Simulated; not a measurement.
Input of a run:

Contents of input.yaml:

```yaml
crystal:
  lattice:
    - [4.006, 0.0, 0.0]
    - [0.0, 4.006, 0.0]
    - [0.0, 0.0, 4.006]
  atoms:
    - { symbol: Ba, position: [0.5, 0.5, 0.5] }
    - { symbol: Ti, position: [0.0, 0.0, 0.0] }
    - { symbol: O, position: [0.0, 0.0, 0.5] }
    - { symbol: O, position: [0.0, 0.5, 0.0] }
    - { symbol: O, position: [0.5, 0.0, 0.0] }
kpoints:
  mp_grid: { grid: [7, 7, 7] }
  band_path:
    path:
      - [0.0, 0.0, 0.0]
      - [0.0, 0.5, 0.0]
      - [0.5, 0.5, 0.0]
      - [0.0, 0.0, 0.0]
      - [0.5, 0.5, 0.5]
      - [0.0, 0.5, 0.0]
    npoints: 8
scf:
  occupations: { method: fermi_dirac, width: 0.05 }
hamiltonian:
  xc: r2scan
  pseudopotentials: { kind: all_electron, lapw: { basis_error: 0.002 } }
output:
  forces: true
  stress: true
  eigenvalues: true
```

Potentials or basis: all-electron LAPW, scalar-relativistic.

Command:

```sh
$ dft run input.yaml --threads 4 --pin off --max-ram 12288MiB --backend cpu --events-out ev --progress --plain --runs-dir out
```

Question: Estimate the band gap along the path.

Answer: 2.14 eV, indirect (least direct gap 2.26 eV).

Question: Estimate the pressure.

Answer: -1.6 GPa.

Question: Predict the band gap on the k mesh.

Answer: 2.21 eV, indirect (least direct gap 2.26 eV).

Levels at the corners of the path, in eV from the valence-band top:
| point | band 34 | band 35 | band 36 | band 37 | band 38 | band 39 |
| --- | --- | --- | --- | --- | --- | --- |
| Γ | -0.12 | -0.12 | -0.12 | 2.14 | 2.14 | 2.14 |
| X | -1.81 | -0.71 | -0.71 | 2.26 | 3.83 | 3.83 |
| M | -0.85 | -0.85 | -0.05 | 3.85 | 3.85 | 4.29 |
| Γ | -0.12 | -0.12 | -0.12 | 2.14 | 2.14 | 2.14 |
| R | 0.00 | 0.00 | 0.00 | 4.52 | 4.52 | 4.52 |
| X | -1.81 | -0.71 | -0.71 | 2.26 | 3.83 | 3.83 |

Caveat: spin-orbit coupling is left out, which moves the levels of the heavy elements. r2SCAN opens gaps a little over a GGA but as a rule still falls short of measured ones.

The r2SCAN band structure behind this (5 atoms in its input) took 23 s of wall time on 4 threads of Arm Neoverse N1, with a peak memory of 0.56 GiB. The host was shared, and the program was a development build.
